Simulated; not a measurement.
# Relaxing Tl2TeCl6

Theory: DFT PBE, scalar-relativistic, plane waves, PAW. Cutoff 420 eV, Γ-centred k mesh, Gaussian smearing, no spin polarisation in the final step.

The start is a database structure of Tl2TeCl6, space group Fm-3m (No. 225).

```yaml
crystal:
  lattice:
    - [0.00000, 5.06673, 5.06673]
    - [5.06673, 0.00000, 5.06673]
    - [5.06673, 5.06673, 0.00000]
  atoms:
    - { symbol: Tl, position: [0.25000, 0.25000, 0.25000] }
    - { symbol: Tl, position: [0.75000, 0.75000, 0.75000] }
    - { symbol: Te, position: [0.00000, 0.00000, 0.00000] }
    - { symbol: Cl, position: [0.74910, 0.25090, 0.74910] }
    - { symbol: Cl, position: [0.25090, 0.25090, 0.74910] }
    - { symbol: Cl, position: [0.74910, 0.74910, 0.25090] }
    - { symbol: Cl, position: [0.25090, 0.74910, 0.25090] }
    - { symbol: Cl, position: [0.25090, 0.74910, 0.74910] }
    - { symbol: Cl, position: [0.74910, 0.25090, 0.25090] }
```

Steps on the 6×6×6 mesh (9 atoms). 4 of 6 steps are shown, and the free energy counts from the last. Trial steps that were taken back and renewals of the plane-wave basis can be among the rows.

```json
{"step": "1", "ΔF (meV/atom)": "8.0", "V (Å³/atom)": "28.90", "P (GPa)": "1.43", "largest force component (eV/Å)": "0.104"}
{"step": "2", "ΔF (meV/atom)": "1.1", "V (Å³/atom)": "30.35", "P (GPa)": "0.41", "largest force component (eV/Å)": "0.018"}
{"step": "3", "ΔF (meV/atom)": "0.2", "V (Å³/atom)": "31.06", "P (GPa)": "0.09", "largest force component (eV/Å)": "0.015"}
{"step": "6", "ΔF (meV/atom)": "0.0", "V (Å³/atom)": "31.22", "P (GPa)": "0.00", "largest force component (eV/Å)": "0.001"}
```

A final relaxation ran on a 4×4×4 mesh. The relaxed crystal, Fm-3m (No. 225):

Space group Fm-3m (No. 225). a = 10.397 Å, b = 10.397 Å, c = 10.397 Å, α = 90.00°, β = 90.00°, γ = 90.00°
| atom | site | symmetry | x | y | z |
| --- | --- | --- | --- | --- | --- |
| Tl | 8c | -43m | 0.2500 | 0.7500 | 0.7500 |
| Te | 4a | m-3m | 0.0000 | 0.0000 | 0.0000 |
| Cl | 24e | 4m.m | 0.5000 | 0.2534 | 0.0000 |

```
Volume per atom          : 31.2 Å³
Density                  : 4.4 g/cm³
Energy over the elements : -0.860 eV/atom
Gap on the 4×4×4 mesh    : 2.57 eV
```

The zero of energy is the elements' standard structures at the same level (Cl₂ as a molecule); no fitted shifts are applied.

The final run used a 4×4×4 mesh on its 9-atom cell and 0.02 eV smearing. No dispersion correction is applied, so the spacing between layers, chains or molecules is poorly fixed, and with it the volume and density. Spin–orbit coupling is left out.

A structure relaxed within its symmetry needn't be a true minimum.

Cost: 3 runs of about 2 core-minutes in all, on Arm Neoverse V1 (shared hosts).